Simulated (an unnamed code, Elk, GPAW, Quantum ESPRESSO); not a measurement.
# Au: 4 runs at one level of theory

```
Au
1.0
     2.81549    0.00000    0.00000
    -0.01296    2.82018    0.00000
    -1.13789   -1.18541    4.92401
Au
2
Direct
  0.67286 0.66596 0.27405
  0.32714 0.33404 0.72594
```

This isn't the form of Au at room conditions, which is fcc.

Alike in all runs: task single point; functional PBEsol; k mesh 10 × 10 × 6; occupations fermi-dirac, width 0.05 eV; no spin polarisation; no spin-orbit coupling. Pressure is positive in compression and, in plane waves, holds the error of the finite cutoff.

| program and potentials | plane-wave cutoff (eV) | notes | band gap (eV) | pressure (GPa) | largest force (eV/Å) |
| --- | --- | --- | --- | --- | --- |
| unnamed code, all-electron LAPW, scalar-relativistic | - | - | no gap | -7.99 | 0.127 |
| GPAW, PAW data sets generated for this functional | 600 | this data set often lies off other programs | no gap | -5.95 | 0.123 |
| Quantum ESPRESSO, GBRV 1.5 PBEsol | 612 | - | no gap | -8.27 | 0.135 |
| Elk, all-electron APW+lo, large basis | - | - | no gap | - | 0.131 |

Force on atom 1 (Au), eV/Å:

```json
{"program and potentials": "unnamed code, all-electron LAPW, scalar-relativistic", "x": "0.024", "y": "0.022", "z": "0.123"}
{"program and potentials": "GPAW, PAW data sets generated for this functional", "x": "0.027", "y": "0.025", "z": "0.117"}
{"program and potentials": "Quantum ESPRESSO, GBRV 1.5 PBEsol", "x": "0.023", "y": "0.021", "z": "0.131"}
{"program and potentials": "Elk, all-electron APW+lo, large basis", "x": "0.025", "y": "0.022", "z": "0.126"}
```

None finds a gap. The pressure spans -8.27 (Quantum ESPRESSO, GBRV 1.5 PBEsol) to -5.95 GPa (GPAW, PAW data sets generated for this functional), with all-electron results at -7.99.

Differences between rows come from potentials, basis sets and numerical settings, since the functional is the same but for its coding. Runs on potential files found faulty are left out.

Wall times with 2 atoms in the input: PBEsol single point in the unnamed code, 1.8 min on one thread. The times give a sense of scale. The hosts were shared with other jobs. The unnamed code was a development build. Quantum ESPRESSO was version 7.5.
